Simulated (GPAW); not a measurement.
Runs of GPAW 26.7.0 on Sb. Symmetry: Fm-3m, No. 225, cubic system. The conventional cell has a = 4.742 Å, b = 4.742 Å, c = 4.742 Å, α = 90.00°, β = 90.00°, γ = 90.00°. Around Sb (site symmetry m-3m) lie 12 Sb at 3.35 Å. This isn't the form of Sb at room conditions, which is rhombohedral.

```tsv
task	level	potentials or basis	cell	k mesh	cutoff (eV)	smearing	maxiter	optimizer	fmax	max steps	convergence	gap on the mesh (eV)	pressure (GPa)	relaxed volume (Å³/atom)
relaxation of cell and atoms	PBEsol+D3(BJ)	PAW data sets generated in the run's folder for this functional, pw	relaxed	10 × 10 × 10	600	fermi-dirac 0.05 eV	150	BFGS	0.02 eV/Å	60	density=1e-05 forces=0.0001	none	0.0	24.69
single point	r2SCAN	GPAW PAW data sets (gpaw-data 1.2.1), pw	as given	8 × 8 × 8	450	fermi-dirac 0.05 eV	120	-	-	-	default	none	0.0	-
relaxation of cell and atoms	PBEsol+D3	PAW data sets generated in the run's folder for this functional, pw	relaxed	10 × 10 × 10	600	fermi-dirac 0.05 eV	150	BFGS	0.02 eV/Å	60	density=1e-05 forces=0.0001	none	0.1	25.33
relaxation of cell and atoms	PBEsol+D3(BJ)+ATM	PAW data sets generated in the run's folder for this functional, pw	relaxed	10 × 10 × 10	600	fermi-dirac 0.05 eV	150	BFGS	0.02 eV/Å	60	density=1e-05 forces=0.0001	none	0.0	24.82
single point	LDA	the program's PAW data sets (release 1.2.1) made for this functional, pw	as given	10 × 10 × 10	600	gaussian 0.02 eV	150	-	-	-	-	none	(a)	-
```

Alike in all rows: no spin polarisation.

**Question.** Estimate the missing entries.

**Answer.** (a) -2.5.

Caveats: the real-space grid changes only in steps as the cell moves (some runs); pairwise dispersion overbinds metals, which lowers pressure and volume (some runs); the cutoff is short for stress and forces, so pressures can be off by a GPa or more (some runs); the PAW data sets were made with another functional, which shifts forces and pressure a little (some runs).

A k mesh can miss the band edges, and the runs leave out spin-orbit coupling on Sb.

A gap of «none» marks a metal or a gap under the smearing width.

Not every run made on this cell is shown here.

Time and hardware: 5 timed runs behind this took 6.9 to 62 s of wall time each (median 48 s), on one thread of various AMD EPYC, Arm Neoverse and Intel Xeon processors. For example: LDA single point, 6.9 s; r2SCAN single point, 30 s; PBEsol+D3 cell relaxation, 48 s; PBEsol+D3(BJ) cell relaxation, 61 s. The times give a sense of scale, and aren't a controlled comparison. The hosts were shared with other jobs, which can slow a run.
